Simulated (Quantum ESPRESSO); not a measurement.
MoW:

```
W Mo
1.0
     1.57928   -2.23430    0.00000
     1.57928    2.23430    0.00000
     0.00000    0.00000    4.48659
W Mo
1 1
Direct
  0.50000 0.50000 0.50000
  0.00000 0.00000 0.00000
```

The cell comes from a database or a generator and needn't be the stable form of this composition.

- Program: Quantum ESPRESSO 7.5
- Task: relaxation of cell and atoms
- Functional: PBEsol
- Dispersion: D3(BJ)
- Potentials or basis: GBRV 1.5 PBEsol
- Cutoff: 762 eV
- Density cutoff: 6095 eV
- k mesh: 8 × 8 × 5
- Occupations: fermi-dirac, width 0.05 eV
- Spin: no spin polarisation

At the start: pressure -11.4 GPa; volume 15.83 Å³/atom.

Task: Where does the relaxation end?

Result: Over 5 steps the energy falls by 23.4 meV/atom and the volume is 15.22 Å³/atom (-3.8 %); space group Cmmm (No. 65, to 0.05 Å).

Step by step:
```
step  energy change (eV)  largest force (eV/Å)  pressure (GPa)  volume (Å³)
   1              0.0000                0.0000          -11.41        31.66
   2             -0.0385                0.0000           -4.60        30.91
   3             -0.0458                0.0000            0.32        30.42
   4             -0.0462                0.0000            0.19        30.43
   5             -0.0469                0.0000            0.00        30.44
```

Final structure:
```
CELL_PARAMETERS angstrom
1.56238 -2.21822 0.00000
1.56238 2.21822 0.00000
0.00000 0.00000 4.39224
ATOMIC_POSITIONS crystal
W 0.50000 0.50000 0.50000
Mo 0.00000 0.00000 0.00000
```

Caveat: pairwise dispersion overbinds metals, which lowers pressure and volume.

The PBEsol+D3(BJ) cell relaxation behind this (2 atoms in its input) took 81 s of wall time on 2 MPI ranks of Arm Neoverse V2. The host was shared, so the time is rough.
